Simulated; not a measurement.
## NMR crystallography of AlCl3 with hydrogen replacing Cl: given against relaxed positions

Start: a supercell of AlCl3 (space group C2/m) built from an entry of the Crystallography Open Database (COD), with all atoms left at the host's positions.

```yaml
crystal:
  lattice:
    - [-1.92533, 10.23400, 5.83875]
    - [-1.92533, -10.23400, 5.83875]
    - [7.83933, 0.00000, -5.83875]
  atoms:
    - { symbol: Al, position: [0.08310, 0.41690, 0.50000] }
    - { symbol: Al, position: [0.58310, 0.91690, 0.50000] }
    - { symbol: Al, position: [0.58310, 0.41690, 0.00000] }
    - { symbol: Al, position: [0.08310, 0.91690, 0.00000] }
    - { symbol: Al, position: [0.41690, 0.08310, 0.50000] }
    - { symbol: Al, position: [0.91690, 0.58310, 0.50000] }
    - { symbol: Al, position: [0.91690, 0.08310, 0.00000] }
    - { symbol: Al, position: [0.41690, 0.58310, 0.00000] }
    - { symbol: H, position: [0.60105, 0.42235, 0.24820] }
    - { symbol: Cl, position: [0.10104, 0.92236, 0.24820] }
    - { symbol: Cl, position: [0.10104, 0.42235, 0.74820] }
    - { symbol: Cl, position: [0.60105, 0.92236, 0.74820] }
    - { symbol: Cl, position: [0.57764, 0.39896, 0.75180] }
    - { symbol: Cl, position: [0.07765, 0.89895, 0.75180] }
    - { symbol: Cl, position: [0.07765, 0.39896, 0.25180] }
    - { symbol: Cl, position: [0.57764, 0.89895, 0.25180] }
    - { symbol: Cl, position: [0.39896, 0.57764, 0.75180] }
    - { symbol: Cl, position: [0.89895, 0.07765, 0.75180] }
    - { symbol: Cl, position: [0.89895, 0.57764, 0.25180] }
    - { symbol: Cl, position: [0.39896, 0.07765, 0.25180] }
    - { symbol: Cl, position: [0.42235, 0.60105, 0.24820] }
    - { symbol: Cl, position: [0.92236, 0.10104, 0.24820] }
    - { symbol: Cl, position: [0.92236, 0.60105, 0.74820] }
    - { symbol: Cl, position: [0.42235, 0.10104, 0.74820] }
    - { symbol: Cl, position: [0.22050, 0.22050, 0.21470] }
    - { symbol: Cl, position: [0.72050, 0.72050, 0.21470] }
    - { symbol: Cl, position: [0.72050, 0.22050, 0.71470] }
    - { symbol: Cl, position: [0.22050, 0.72050, 0.71470] }
    - { symbol: Cl, position: [0.77950, 0.77950, 0.78530] }
    - { symbol: Cl, position: [0.27950, 0.27950, 0.78530] }
    - { symbol: Cl, position: [0.27950, 0.77950, 0.28530] }
    - { symbol: Cl, position: [0.77950, 0.27950, 0.28530] }
```

Atom numbers follow the list; atoms alike are taken as one site, whose name carries the number of the first.

The numbers come from a DFT calculation (PBE, plane waves and PAW, scalar-relativistic, 420 eV cutoff, Γ-centred 3×3×3 k-points, Fermi–Dirac smearing 0.01 eV).

The largest force at the start is 1.7 eV/Å. Relaxing the ions at fixed cell moves them by 0.666 Å at most (atom 9, H) and 0.162 Å rms.

```json
{"site": "Al3", "atom": "3", "moved (Å)": "0.188", "first shell before": "5 Cl at 2.31 Å, 1 H at 2.31 Å", "first shell after": "1 H at 1.79 Å, 5 Cl at 2.32–2.38 Å", "V_zz before (10²¹ V/m²)": "0.89", "η before": "0.11"}
{"site": "Al6", "atom": "6", "moved (Å)": "0.179", "first shell before": "5 Cl at 2.31 Å, 1 H at 2.31 Å", "first shell after": "1 H at 1.79 Å, 5 Cl at 2.32–2.37 Å", "V_zz before (10²¹ V/m²)": "0.90", "η before": "0.08"}
{"site": "H", "atom": "9", "moved (Å)": "0.666", "first shell before": "2 Al at 2.31 Å, angle 95°", "first shell after": "2 Al at 1.79 Å, angle 117°", "V_zz before (10²¹ V/m²)": "0.080", "η before": "0.58"}
{"site": "Cl13", "atom": "13", "moved (Å)": "0.066", "first shell before": "2 Al at 2.31 Å, angle 95°", "first shell after": "2 Al at 2.31–2.38 Å, angle 96°", "V_zz before (10²¹ V/m²)": "-12.01", "η before": "0.64"}
{"site": "Cl19", "atom": "19", "moved (Å)": "0.223", "first shell before": "2 Al at 2.31 Å, angle 95°", "first shell after": "2 Al at 2.32 Å, angle 83°", "V_zz before (10²¹ V/m²)": "-12.71", "η before": "0.51"}
{"site": "Cl23", "atom": "23", "moved (Å)": "0.272", "first shell before": "2 Al at 2.31 Å, angle 95°", "first shell after": "2 Al at 2.33–2.35 Å, angle 96°", "V_zz before (10²¹ V/m²)": "-12.01", "η before": "0.67"}
{"site": "Cl24", "atom": "24", "moved (Å)": "0.084", "first shell before": "2 Al at 2.31 Å, angle 95°", "first shell after": "2 Al at 2.32–2.37 Å, angle 96°", "V_zz before (10²¹ V/m²)": "-12.48", "η before": "0.71"}
{"site": "Cl28", "atom": "28", "moved (Å)": "0.076", "first shell before": "2 Al at 2.31 Å, angle 95°", "first shell after": "2 Al at 2.31–2.37 Å, angle 95°", "V_zz before (10²¹ V/m²)": "-12.04", "η before": "0.61"}
{"site": "Cl30", "atom": "30", "moved (Å)": "0.274", "first shell before": "2 Al at 2.31 Å, angle 95°", "first shell after": "2 Al at 2.33–2.35 Å, angle 96°", "V_zz before (10²¹ V/m²)": "-12.06", "η before": "0.64"}
{"site": "Cl32", "atom": "32", "moved (Å)": "0.086", "first shell before": "2 Al at 2.31 Å, angle 95°", "first shell after": "2 Al at 2.32–2.37 Å, angle 95°", "V_zz before (10²¹ V/m²)": "-12.53", "η before": "0.69"}
```

Q: How do the gradients change?

A: 

| site | atom | V_zz after | η after | change of V_zz |
| --- | --- | --- | --- | --- |
| Al3 | 3 | -0.32 | 0.91 | -1.21 |
| Al6 | 6 | -0.38 | 0.62 | -1.28 |
| H | 9 | 0.74 | 0.52 | +0.66 |
| Cl13 | 13 | -12.47 | 0.66 | -0.46 |
| Cl19 | 19 | -11.28 | 0.34 | +1.43 |
| Cl23 | 23 | -11.90 | 0.74 | +0.11 |
| Cl24 | 24 | -12.62 | 0.71 | -0.14 |
| Cl28 | 28 | -12.54 | 0.63 | -0.50 |
| Cl30 | 30 | -11.93 | 0.73 | +0.13 |
| Cl32 | 32 | -12.65 | 0.68 | -0.12 |

The largest change of V_zz along a kept axis is on Cl19, from -12.71 to -11.28. In per cent, |V_zz| changes by -11 to +4 on Cl (all sites that start above 0.5, bar those whose gradient vanishes or changes sign or whose main axis turns by over 40°). Where |V_zz| stays above 0.1 and the axes keep their order, η moves most on Al3, from 0.11 to 0.91. V_zz changes sign on Al6 (axis turned by 27°), Al3 (axis turned by 28°). On Al7, Al2 (not in the table) the largest principal value lies along another axis in the second run, so the two V_zz can't be compared directly. The table leaves out 22 of the 32 sites, with |V_zz| up to 12.41; their tensors move by 1.12 at most along any direction. The statements above cover all sites. The host's own positions weren't relaxed first, so part of the change far from the defect can be the host's relaxation.

The defect repeats with the cell of 32 atoms, so it feels its images: sites between two images don't show the values beside a lone defect, and zeros or small values of η there can come from the images' arrangement. Al and Cl carry a gradient in the pure host already, so the values there aren't the defect's effect alone.
Before: The neighbours have not yet relaxed around the defect (largest force 1.7 eV/Å), so a real crystal will differ.

Timing: of two timed runs behind this (inputs of 32 atoms), the shorter needed 1.7 min of wall time and the longer 6.4 min, on one thread of Intel Xeon 6975P-C (Granite Rapids). Launch command: `dft run input.yaml --threads 1 --pin off --max-ram 3072MiB --backend cpu --events-out ev --progress --plain --runs-dir out`. The machines were shared, so the times are rough. The program was a development build.
